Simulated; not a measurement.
# TiSi: the effect of Hubbard term

TiSi:

```
CELL_PARAMETERS angstrom
3.79895 0.00000 0.00000
0.00000 1.80670 2.13948
0.00000 -1.80670 2.13948
ATOMIC_POSITIONS crystal
Ti 0.00000 0.04484 0.04484
Si 0.50000 0.55666 0.55666
```

The cell comes from a database or a generator and needn't be the stable form of this composition.

Alike in all runs:

| Property | Result |
| --- | --- |
| Program | unnamed code |
| Task | single point |
| Functional | PBEsol |
| Potentials or basis | built-in PAW |
| Cutoff | 420 eV |
| Density cutoff | 1680 eV |
| k mesh | 7 × 10 × 10 |
| Occupations | fermi-dirac, width 0.05 eV |
| Spin | no spin polarisation |
| Hubbard projectors | ortho-atomic (the default) |
| Double counting | fll (the default) |

**Question.** One run gave: pressure 17.8 GPa; largest force 0.12 eV/Å. Which Hubbard term did it use?
A. Ti d U = 2 eV
B. Ti d U = 4 eV
C. Ti d U = 3 eV
D. Ti d U = 6 eV
E. Ti d U = 8 eV

**Answer.** E.

| Hubbard term | pressure (GPa) | largest force (eV/Å) |
| --- | --- | --- |
| Ti d U = 2 eV | -1.8 | 0.05 |
| Ti d U = 3 eV | 0.0 | 0.05 |
| Ti d U = 4 eV | 2.3 | 0.06 |
| Ti d U = 5 eV | 4.9 | 0.08 |
| Ti d U = 6 eV | 8.1 | 0.09 |
| Ti d U = 8 eV | 17.8 | 0.12 |

Caveats: U without spin polarisation on a metal has little footing; the PAW data sets come from PBE, with cores solved anew for the run's functional, which leaves a small shift of forces and pressure; the U is typed as a test and isn't derived for this compound.

Not every run made on this cell is shown here.

Timing: 6 timed runs behind this (PBEsol+U single point; inputs of 2 atoms) took 4.5 to 6.6 s of wall time each (median 5.3 s), on 2 threads of Arm Neoverse V1. Launch command: `dft run input.yaml --threads 2 --pin off --max-ram 5632MiB --backend cpu --events-out ev --progress --plain --runs-dir out`. The hosts were shared, so the times are rough. The program was a development build.
